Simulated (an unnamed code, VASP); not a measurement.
# One calculation of NbH2, two programs

Contents of INCAR:

```
ALGO     = Fast           # electronic algorithm
EDIFF    = 1E-7           # SCF threshold, eV
ENCUT    = 520            # plane-wave cutoff, eV
GGA      = PE             # functional
ISIF     = 2              # what is computed and relaxed
ISMEAR   = -1             # smearing method
LASPH    = True           # aspherical terms in the spheres
LCHARG   = False          # write CHGCAR
LREAL    = False          # projectors in reciprocal space
LWAVE    = False          # write WAVECAR
NBANDS   = 14             # bands
NELM     = 100            # most SCF steps
PREC     = Accurate       # precision mode
SIGMA    = 0.1            # smearing width, eV
```

File KPOINTS:

```
k-points
0
Gamma
  8 8 8
```

Contents of POSCAR:

```
NbH2
1.0
    0.0000000000      2.2815000000      2.2815000000
    2.2815000000      0.0000000000      2.2815000000
    2.2815000000      2.2815000000      0.0000000000
Nb H
1 2
Direct
    0.0021915407     -0.0021915407     -0.0021915407
    0.2500000000      0.2500000000      0.2500000000
    0.7500000000      0.7500000000      0.7500000000
```

Input for the unnamed code:

```yaml
crystal:
  lattice:
    - [0.0, 2.2815, 2.2815]
    - [2.2815, 0.0, 2.2815]
    - [2.2815, 2.2815, 0.0]
  atoms:
    - { symbol: Nb, position: [0.0021915406530791147, -0.0021915406530791147, -0.0021915406530791147] }
    - { symbol: H, position: [0.25, 0.25, 0.25] }
    - { symbol: H, position: [0.75, 0.75, 0.75] }
basis:
  ecutwfc: 420.0
kpoints:
  mp_grid:
    grid: [8, 8, 8]
hamiltonian:
  xc: pbe
  pseudopotentials:
    kind: paw
scf:
  occupations:
    method: fermi_dirac
    width: 0.1
output:
  forces: true
```

Alike in both runs: task single point; functional PBE; k mesh 8 × 8 × 8; occupations fermi-dirac, width 0.1 eV; no spin polarisation.

```csv
,VASP,unnamed code
version,VASP 6.6.1,unnamed code
potentials or method,"VASP PAW PBE potentials, release 64 (Nb_sv, H)","plane waves, PAW"
plane-wave cutoff (eV),520,420
valence electrons in the cell,15,15
```

|  | VASP | unnamed code | unnamed code less VASP |
| --- | --- | --- | --- |
| rms of the force components (eV/Å) | 0.034 | 0.034 | 0.0000 |

Atom by atom the forces differ by 0.000 eV/Å (rms over components).
